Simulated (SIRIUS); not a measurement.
# TiS (P-6m2) in SIRIUS: equation of state, part 2 of 2

SIRIUS 7.12.0.

## (7) Single point, PBEsol, 15.76 Å³/atom (volume scaled by 1.06)

The input, sirius.json:

```json
{
  "control": {
    "processing_unit": "cpu",
    "verbosity": 2,
    "num_bands_to_print": 16,
    "print_forces": true,
    "print_stress": true
  },
  "parameters": {
    "electronic_structure_method": "pseudopotential",
    "xc_functionals": ["XC_GGA_X_PBE_SOL", "XC_GGA_C_PBE_SOL"],
    "gk_cutoff": 9.2,
    "pw_cutoff": 18.4,
    "ngridk": [9, 9, 8],
    "shiftk": [0, 0, 0],
    "smearing": "fermi_dirac",
    "smearing_width": 0.0018374661,
    "num_bands": 16,
    "num_mag_dims": 0,
    "num_dft_iter": 100,
    "energy_tol": 1e-08,
    "density_tol": 1e-06
  },
  "iterative_solver": {
    "type": "davidson",
    "min_tolerance": 1e-10
  },
  "mixer": {
    "type": "anderson",
    "beta": 0.7,
    "max_history": 8
  },
  "settings": {
    "tol_ne": 1e-10,
    "pseudo_grid_cutoff": 6.5
  },
  "unit_cell": {
    "lattice_vectors": [
      [6.295148682264, 0.0, 0.0],
      [-3.147574341226, 5.451758679436, 0.0],
      [0.0, 0.0, 6.198599845792]
    ],
    "atom_coordinate_units": "lattice",
    "atom_types": ["Ti", "S"],
    "atom_files": {
      "Ti": "Ti.json",
      "S": "S.json"
    },
    "atoms": {
      "Ti": [
        [0.6666666667, 0.3333333333, 0.0]
      ],
      "S": [
        [0.0, 0.0, 0.5]
      ]
    }
  }
}
```

Potentials or basis: PseudoDojo 0.4.1 PBEsol standard (scalar relativistic).

Run with:

```console
upf_to_json Ti.upf
upf_to_json S.upf
OMP_NUM_THREADS=1 sirius.scf --input=sirius.json --output=out.json --task=0
```

Log:

```text
[info] SIRIUS version : 7.12.0
[info] number of MPI ranks           : 1
[info] MPI grid                      : 1 1
[info] maximum number of OMP threads : 1
[fft] FFT context for density and potential
[fft] =====================================
[fft]   comm size                             : 1
[fft]   plane wave cutoff                     : 18.4
[fft]   grid size                             : 40 40 40   total : 64000
[fft]   grid limits                           : -19 20   -19 20   -19 20
[fft]   number of G-vectors within the cutoff : 11167
[fft]   local number of G-vectors             : 11167
[fft]   number of G-shells                    : 1163
[fft] FFT context for coarse grid
[fft] =====================================
[fft]   comm size                             : 1
[fft]   plane wave cutoff                     : 18.4
[fft]   grid size                             : 40 40 40   total : 64000
[fft]   grid limits                           : -19 20   -19 20   -19 20
[fft]   number of G-vectors within the cutoff : 11167
[fft]   local number of G-vectors             : 11167
[fft]   number of G-shells                    : 1163
[unit cell] lattice vectors
[unit cell]   a1 :       6.2951486823      0.0000000000      0.0000000000
[unit cell]   a2 :      -3.1475743412      5.4517586794      0.0000000000
[unit cell]   a3 :       0.0000000000      0.0000000000      6.1985998458
[unit cell] reciprocal lattice vectors
[unit cell]   b1 :       0.9980995882      0.5762530659     -0.0000000000
[unit cell]   b2 :       0.0000000000      1.1525061318      0.0000000000
[unit cell]   b3 :       0.0000000000     -0.0000000000      1.0136458980
[unit cell] unit cell volume :       212.73366232 [a.u.^3]
[unit cell] 1/sqrt(omega)    :         0.06856175
[unit cell] MT volume        :         0.00000000 ( 0.00%)
[unit cell] IT volume        :       212.73366232 (100.00%)
[unit cell] number of atom types : 2
[unit cell] type id : 0 symbol : Ti mt_radius :  15.850000 num_atoms : 1
[unit cell] type id : 1 symbol :  S mt_radius :  11.450000 num_atoms : 1
[unit cell] total number of atoms : 2
[unit cell] number of symmetry classes : 2
[unit cell] number of PAW atoms : 0
[unit cell] atom id  type id  class id             position                      vector_field
[unit cell] ------------------------------------------------------------------------------------------
[unit cell]      0        0        0      0.66667   0.33333   0.00000      0.00000   0.00000   0.00000
[unit cell]      1        1        1      0.00000   0.00000   0.50000      0.00000   0.00000   0.00000
[unit cell] atom id         position (Cartesian, a.u.)
[unit cell] ---------------------------------------------
[... 365 lines left out ...]
[find] one-electron contribution      :     -21.20086062 (Ha),     -42.40172124 (Ry)
[find] hartree contribution           :      14.29444056
[find] xc contribution                :     -11.84192669
[find] ewald contribution             :     -51.68567924
[find] PAW contribution               :       0.00000000
[find] smearing (-TS)                 :      -0.00011275
[find] SCF correction                 :       0.00000099
[find] Total energy                   :     -70.43402499 (Ha),    -140.86804998 (Ry)
[find] Free energy (E-TS)             :     -70.43413774 (Ha),    -140.86827547 (Ry)
[find] band gap (eV)                  :       0.00000000
[find] Efermi                         :       0.46257709
[ground_state] === stress tensor components [kbar] ===
[ground_state] === stress_kin ===
[ground_state] -25435.480573   -0.000000    0.000000
[ground_state]    -0.000000-25435.480573   -0.000000
[ground_state]     0.000000   -0.000000-24846.087587
[ground_state] === stress_har ===
[ground_state] -6135.628456   -0.000000    0.000000
[ground_state]    -0.000000-6135.628456    0.000000
[ground_state]     0.000000    0.000000-7497.918373
[ground_state] === stress_ewald ===
[ground_state] 25122.557771    0.000000   -0.000000
[ground_state]     0.00000025122.557771    0.000000
[ground_state]    -0.000000    0.00000021236.048623
[ground_state] === stress_vloc ===
[ground_state]  6340.168780    0.000000    0.000000
[ground_state]     0.000000 6340.168780   -0.000000
[ground_state]     0.000000   -0.00000011222.643548
[ground_state] === stress_xc ===
[ground_state]  1380.250934    0.000000    0.000000
[ground_state]     0.000000 1380.250934    0.000000
[ground_state]     0.000000    0.000000 1379.235227
[ground_state] === stress_core ===
[ground_state]  3429.066387    0.000000   -0.000000
[ground_state]     0.000000 3429.066387    0.000000
[ground_state]    -0.000000    0.000000 3429.188982
[ground_state] === stress_nonloc ===
[ground_state] -4585.632526   -0.000000    0.000000
[ground_state]    -0.000000-4585.632526    0.000000
[ground_state]     0.000000    0.000000-4782.328037
[ground_state] === stress_us_nl ===
[ground_state] -4585.632526   -0.000000    0.000000
[ground_state]    -0.000000-4585.632526    0.000000
[ground_state]     0.000000    0.000000-4782.328037
[ground_state] === stress_total ===
[ground_state]   115.302319    0.000000    0.000000
[ground_state]     0.000000  115.302319   -0.000000
[ground_state]     0.000000   -0.000000  140.782383
[ground_state] ==== total Forces in Ha/bohr =====
[ground_state] atom:    0, force:       0.0000000     -0.0000000      0.0000000
[ground_state] atom:    1, force:       0.0000000     -0.0000000      0.0000000
[ground_state] ==== ultrasoft contribution from Qij =====
[ground_state] atom:    0, force:       0.0000000      0.0000000      0.0000000
[ground_state] atom:    1, force:       0.0000000      0.0000000      0.0000000
[ground_state] ==== non-local contribution from Beta-projector =====
[ground_state] atom:    0, force:       0.0000000     -0.0000000      0.0000000
[ground_state] atom:    1, force:       0.0000000     -0.0000000      0.0000000
[ground_state] ==== contribution from local potential =====
[ground_state] atom:    0, force:       0.0000000     -0.0000000      0.0000000
[ground_state] atom:    1, force:      -0.0000000      0.0000000      0.0000000
[ground_state] ==== contribution from core density =====
[ground_state] atom:    0, force:       0.0000000     -0.0000000      0.0000000
[ground_state] atom:    1, force:      -0.0000000      0.0000000      0.0000000
[ground_state] ==== Ewald forces from ions =====
[ground_state] atom:    0, force:       0.0000000      0.0000000      0.0000000
[ground_state] atom:    1, force:      -0.0000000      0.0000000      0.0000000
[~DFT_ground_state] local op. applied: 30402
[~DFT_ground_state] evp. work count: 7650.29
[~DFT_ground_state] number of iterative solver steps: 1944
```

What came out:

| Quantity | Value |
| --- | --- |
| Free energy | -1916.6105 eV |
| Pressure | -12.4 GPa |
| Band gap on the k mesh | none (metal or under the smearing width) |

## (8) Equation of state, PBEsol

Potentials or basis: PseudoDojo 0.4.1 PBEsol standard (scalar relativistic).

No new run: the results of the series are fitted here.

Results:

```yaml
Equilibrium_volume: 14.32 Å³/atom
Bulk_modulus_at_fixed_shape_and_positions: 159 GPa
Pressure_derivative_of_the_bulk_modulus: 4.4
```

Energy against volume, from the lowest point:
| volume (Å³/atom) | energy (meV/atom) |
| --- | --- |
| 13.978 | 4.14 |
| 14.275 | 0.00 |
| 14.572 | 2.11 |
| 14.870 | 9.79 |
| 15.167 | 22.47 |
| 15.465 | 39.61 |
| 15.762 | 60.73 |

Caveat: the cell was scaled at fixed shape and fractional positions, which overstates the stiffness of a crystal with free parameters, most of all of layers and chains.
